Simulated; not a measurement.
A plane-wave DFT run (scalar-relativistic PAW potentials unless the input names others): input and command.

```yaml
crystal:
  lattice:
    - [0.0, 4.03193375, 4.03193375]
    - [4.03193375, 0.0, 4.03193375]
    - [4.03193375, 4.03193375, 0.0]
  atoms:
    - { symbol: Nb, position: [0.5, 0.5, 0.5] }
    - { symbol: "N", position: [0.0, 0.0, 0.0] }
basis:
  ecutwfc: 420
kpoints:
  mp_grid: { grid: [16, 16, 16] }
hamiltonian:
  xc: lda
scf:
  occupations: { method: fermi_dirac, width: 0.15 }
  max_iter: 75
output:
  forces: true
  eigenvalues: true
  stress: true
```

```bash
dft run input.yaml --threads 1 --pin off --max-ram 3072MiB --backend cpu --events-out ev --progress --plain --runs-dir out
```

Abridged log:
```
Basis set: ecut = 420 eV, 2637 PW (Γ)
Bands: 13, of which v1, the nominal top of the filled ones, is band 9 counted from 1 (8 counted from 0)
Symmetry: 48 space group operations
k-points: 145 of 4096
SCF iter   1: F=—  HF=-4801.494498 eV  |F-HF|=—  |Δ(HF+E_count)|=         —  Δρ=1.04e-2  dr2=1.28e-1  ethr=1.77e-3  ⟨swp⟩=3.1  Hψ=7997  notcnv=0
SCF iter   2: F=—  HF=-4801.472433 eV  |F-HF|=—  |Δ(HF+E_count)|=   2.21e-2  Δρ=2.01e-3  dr2=1.14e-2  ethr=7.09e-4  ⟨swp⟩=1.0  Hψ=3051  notcnv=0
SCF iter   3: F=—  HF=-4801.471734 eV  |F-HF|=—  |Δ(HF+E_count)|=   6.99e-4  Δρ=1.15e-3  dr2=4.61e-3  ethr=6.31e-5  ⟨swp⟩=2.2  Hψ=2479  notcnv=0
SCF iter   4: F=—  HF=-4801.471490 eV  |F-HF|=—  |Δ(HF+E_count)|=   2.44e-4  Δρ=2.17e-4  dr2=1.10e-4  ethr=2.56e-5  ⟨swp⟩=1.1  Hψ=1893  notcnv=0
SCF iter   5: F=—  HF=-4801.471492 eV  |F-HF|=—  |Δ(HF+E_count)|=   2.24e-6  Δρ=9.65e-5  dr2=3.10e-5  ethr=6.09e-7  ⟨swp⟩=2.1  Hψ=2920  notcnv=0
SCF iter   6: F=—  HF=-4801.471493 eV  |F-HF|=—  |Δ(HF+E_count)|=   7.70e-7  Δρ=2.14e-5  dr2=1.31e-6  ethr=1.72e-7  ⟨swp⟩=1.0  Hψ=1891  notcnv=0
SCF iter   7: F=—  HF=-4801.471493 eV  |F-HF|=—  |Δ(HF+E_count)|=   4.00e-9  Δρ=7.20e-6  dr2=1.58e-7  ethr=7.28e-9  ⟨swp⟩=1.1  Hψ=1895  notcnv=0
SCF iter   8: F=-4801.471493 eV  HF=-4801.471493 eV  |F-HF|=1.25e-9  |Δ(HF+E_count)|=  9.50e-10  Δρ=7.94e-7  dr2=1.59e-9  ethr=5.56e-10  ⟨swp⟩=3.1  Hψ=6136  notcnv=0
SCF 1, on 13 bands, converged in 8 iterations: F = -4801.471493 eV; the run's SCF on all bands comes behind
The result of the SCF on 13 bands, without a stress, told ahead of the SCF on all bands, whose result is the run's:
SCF converged after 8 iterations
Free energy (F): -4801.471493 eV
Harris-Foulkes:  -4801.471493 eV  (|F-HF|=1.25e-9)
Internal energy: -4800.534495 eV  (E = F + TS)
E sigma→0 (E₀):  -4801.002994 eV
Entropy (-TS):   -0.936998 eV (-468.499 meV/atom)
Fermi energy:    -0.905044 eV
--- Forces (eV/Å), atoms counted from 1 ---
  atom   1  Nb     0.00000000     0.00000000     0.00000000
  atom   2  N      0.00000000     0.00000000     0.00000000
Of that result alone: the bands leave out some 1.382e-2 electrons a cell, over the threshold 1e-3 (by scf.eigensolver.empty_state_threshold): the first level above them, at -0.7938 eV, would hold 6.452e-1 of 2 at k-index 0, k = (0.0000, 0.0000, 0.0000) — in the run's first SCF, on fewer bands than the run's own 14
Bands: 14, of which v1, the nominal top of the filled ones, is band 9 counted from 1 (8 counted from 0)
Initial density: handed on by an earlier stage of this run
SCF iter   1: F=—  HF=-4801.473657 eV  |F-HF|=—  |Δ(HF+E_count)|=         —  Δρ=2.05e-4  dr2=9.46e-5  ethr=5.74e-7  ⟨swp⟩=2.6  Hψ=28198  notcnv=0
automatic band count: the SCF goes on with 19 bands, as 14 were too few: the levels above may hold too much charge
SCF iter   2: F=—  HF=-4801.473655 eV  |F-HF|=—  |Δ(HF+E_count)|=   2.15e-6  Δρ=5.66e-5  dr2=9.91e-6  ethr=5.26e-7  ⟨swp⟩=1.0  Hψ=2755  notcnv=0
SCF iter   3: F=—  HF=-4801.473655 eV  |F-HF|=—  |Δ(HF+E_count)|=   1.28e-7  Δρ=1.32e-5  dr2=5.45e-7  ethr=5.51e-8  ⟨swp⟩=1.0  Hψ=2755  notcnv=0
SCF iter   4: F=-4801.473655 eV  HF=-4801.473655 eV  |F-HF|=9.43e-9  |Δ(HF+E_count)|=   1.54e-8  Δρ=3.11e-6  dr2=1.70e-8  ethr=5.56e-10  ⟨swp⟩=5.5  Hψ=9501  notcnv=0
SCF 2 converged in 4 iterations: F = -4801.473655 eV  dr2 = 1.70e-8
SCF converged after 12 iterations (8 of them on 13 bands)
Free energy (F): -4801.473655 eV
Harris-Foulkes:  -4801.473655 eV  (|F-HF|=9.43e-9)
Internal energy: -4800.528095 eV  (E = F + TS)
E sigma→0 (E₀):  -4801.000875 eV
Entropy (-TS):   -0.945560 eV (-472.780 meV/atom)
Fermi energy:    -0.906952 eV
--- Forces (eV/Å), atoms counted from 1 ---
  atom   1  Nb     0.00000000     0.00000000     0.00000000
  atom   2  N      0.00000000     0.00000000     0.00000000
--- Stress (GPa, compression-positive) ---
       -6.902189       0.000000       0.000000
        0.000000      -6.902189       0.000000
        0.000000       0.000000      -6.902189
  P = ⅓ Tr σ = -6.9022 GPa (-69.022 kbar)
```

**Question.** The run was meant for a cell not far from equilibrium. What is wrong with this input?

**Answer.** The fault is a lattice typed in bohr (lattice vectors times 1.890). Setting it back cures it. The run converged all the same, with an energy at zero smearing 8.9 eV/atom above the reference's, pressure -6.90 GPa, largest force 0.000 eV/Å, no gap on the mesh, so convergence alone doesn't show that an input is right. A reference run of the cell with lattice vectors 0.0000 2.1336 2.1336; 2.1336 0.0000 2.1336; 2.1336 2.1336 0.0000 Å and the atoms in their places converged, and the end of its own relaxation has pressure 25.00 GPa, largest force 0.000 eV/Å, no gap on the mesh (its cell was held, or driven to that pressure on purpose).

Time: 27 s on 1 thread of Intel(R) Xeon(R) Platinum 8259CL CPU @ 2.50GHz (Skylake/Cascade Lake), on a shared host, peak memory 0.6 GiB.